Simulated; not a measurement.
GdTiSi

Method: PBE, scalar-relativistic; collinear spin; PAW, 420 eV, Γ-centred 8×8×4 mesh, 0.05 eV Gaussian smearing. The datasets are the program's generated set soft_2.

```yaml
crystal:
  lattice:
    - [4.05345, 0.00000, 0.00000]
    - [0.00000, 4.05345, 0.00000]
    - [0.00000, 0.00000, 7.64463]
  atoms:
    - { symbol: Gd, position: [0.50000, 0.00000, 0.65168] }
    - { symbol: Gd, position: [0.00000, 0.50000, 0.34832] }
    - { symbol: Ti, position: [0.00000, 0.00000, 0.00000] }
    - { symbol: Ti, position: [0.50000, 0.50000, 0.00000] }
    - { symbol: Si, position: [0.50000, 0.00000, 0.23056] }
    - { symbol: Si, position: [0.00000, 0.50000, 0.76944] }
```

The chain of runs began from a cell as deposited in COD, expanded in volume.

Magnetic state: ferromagnetic, site spin moments Gd 7.15; Ti -0.36 μB.

Cell and atoms are those of this level's equilibrium.

Path: Γ–X–M–Γ–Z–R–A–Z | X–R | M–A, with Γ = (0.000, 0.000, 0.000), X = (0.000, 0.500, 0.000), M = (0.500, 0.500, 0.000), Z = (0.000, 0.000, 0.500), R = (0.000, 0.500, 0.500), A = (0.500, 0.500, 0.500) in reciprocal vectors of the calculation's cell.

Bands as a text map, energy in eV from the Fermi level (dashes), each leg drawn with the same width, + spin up, o spin down, # both:
```
  3.71 |o#o#oo#  o##o#o#o#+ #ooo##oooooo#++       +++++#oo    +    oooooo++
  3.43 |#ooo#####+ ++  ++###+########### +       #ooo#########           oo
  3.14 |###++#+++++     + ##############+       #  #   ###+++ o            
  2.86 |###+#+           ++######++  oo+oo    o#      o+o    + oo          
  2.57 |o####         ++  ++#o#+++    oo+ooooo+   + oo+#o     ++ oo++++++++
  2.29 |++ ##o    o###o####o++++++++++++#+  ++ ###o##+#+++      +  oooooooo
  2.00 |oo+ o##oo#+     #o o#ooooooo######++ ##     ######ooo    ++        
  1.71 |ooo#  #++#########oooo   +++ + ##+###o######  oo+ +++###+##########
  1.43 |++ o###oo        ##+++###o   o#o##o#o+        ##o ooo######        
  1.14 |oo###oooooooooooo####oooooooooo######ooooooooo##ooooooooo##oooooooo
  0.86 |ooo####oooooooooooo#oooooooooo#oo##oo#ooooooo##oooooooo##oooooooooo
  0.57 |#####oo###+++   + #o###oo      o#oo#o ++    #ooo  #########        
  0.29 |  o  ++oo    ++++#+#   ++##++###  +o#+  ++++ # ##+oo##ooooo++++++++
  0.00 |#####+#++#oo----o+-#####o#+oooooo#o--o#----+#+#ooo++---------------
 -0.29 |###+ o#oo ++#######+#########++###ooooo########++#ooooooooo########
 -0.57 |ooo#oo#++###########ooooo##  o# #+++++++#####o#+# +++++++++########
 -0.86 |#####+             o###++    ###o              ##                  
 -1.14 |o    #o            +ooooo#### # +#o           #  #                 
 -1.43 |++o   ######oo o# oo+++++  ++++#######ooooooo# o +######### ooooooo
 -1.71 |#######     ++#############oo#oo#############+###o      +##########
 -2.00 |  #    ##o oo#+#oo# o         #   #      ++#o###  ######o  ++++++++
 -2.29 | +##  #  +#++  +++ ##          # o          + #                    
 -2.57 |#o +##           ##  ####       #+           #                     
 -2.86 |    +o          ##o      #o                 #+oo                   
 -3.14 |    o#o  o####### +       +####o#o      o###  #+##         ########
 -3.43 |   o++#oo+         o          ##o#o  oo#+  ### #  oooooo           
 -3.71 |oo#+  +++          +ooooooo###  + #oo++         ##+++++ ooo        
 -4.00 |++                  +++++++      ++++                  ++++        
        Γ      X      M      Γ      Z      R      A      ZX       RM      A
```

(1) By these bands, is it a metal or an insulator, and if it has a gap, where are the band edges on this path?

Answer:

(1) A metal: bands cross the Fermi level.

Without a U the 4f levels of Gd lie too near the Fermi level, so their share of the states there, and what hangs on it, is overstated. These numbers lack spin–orbit coupling. The run wasn't fully tested for a lower electronic state. Site moments are of spin, integrated over atomic spheres.

The run behind this (6 atoms in its input, 2 SCF iterations) took 56 s (wall time) on 4 threads of Intel Xeon Platinum 8375C (Ice Lake), with a peak memory of 1.5 GiB. Launch command: `dft run input.yaml --threads 4 --pin off --max-ram 8192MiB --backend cpu --events-out ev --progress --plain --runs-dir out`. The host was shared, so the time is rough. The program was a development build.
